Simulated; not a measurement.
ZnFe (P4/mmm); spiral at q = 0.

```xyz
2
Lattice="2.5416 0.0000 0.0000 0.0000 2.5416 0.0000 0.0000 0.0000 3.8702" Properties=species:S:1:pos:R:3 pbc="T T T"
Zn    1.2708    1.2708    1.9351
Fe    0.0000    0.0000    0.0000
```

Geometry: a structure from the Materials Project; nothing is relaxed.

Settings: PBE, 9×9×12 k mesh, Fermi–Dirac smearing of 0.08 eV. PAW means the program on its default frozen-core files. Site moments are integrated in spheres about the atoms. Start moments (μB): Fe2 2.4.

The self-consistent cycle went as follows.

| iteration | Harris–Foulkes energy less the last (meV) | density residual (eV) | ∫|m| (μB) |
| --- | --- | --- | --- |
| 1 | -973.195 | 6.6e+00 | 2.1780 |
| 2 | -984.827 | 7.2e+00 | 2.4581 |
| 3 | 15.292 | 7.3e-02 | 2.4854 |
| 4 | 37.363 | 1.9e-02 | 2.5146 |
| 5 | 27.529 | 2.8e-03 | 2.5366 |
| 6 | 16.549 | 1.0e-03 | 2.5499 |
| 7 | 9.621 | 2.0e-04 | 2.5592 |
| 8 | 5.025 | 1.1e-04 | 2.5644 |
| 9 | -4.331 | 3.1e-02 | 2.5899 |
| 10 | 0.119 | 3.2e-05 | 2.5821 |
| 11 | -0.071 | 1.7e-04 | 2.5917 |
| 12 | 0.000 | 2.9e-06 | 2.5928 |
| 13 | 0.000 | 1.0e-07 | 2.5931 |
| 14 | 0.000 | 3.2e-09 | 2.5933 |

Site moments (μB): Zn1 -0.05, Fe2 2.40. Cell moment 2.32 μB in the turning frame.

The runs typed with the search for lower states off end where their start leads. These are results for the start and cell typed. The real compound can order otherwise, in a larger cell, or not at all, since semilocal functionals at zero temperature often overstate magnetism.

The run behind this (2 atoms in its input) needed 20 s of wall time on 2 threads of Arm Neoverse V1, with a peak memory of 0.45 GiB. Command: `dft run input.yaml --threads 2 --pin off --max-ram 5120MiB --backend cpu --events-out ev --progress --plain --runs-dir out`. The host was shared with other jobs. The program was a development build.
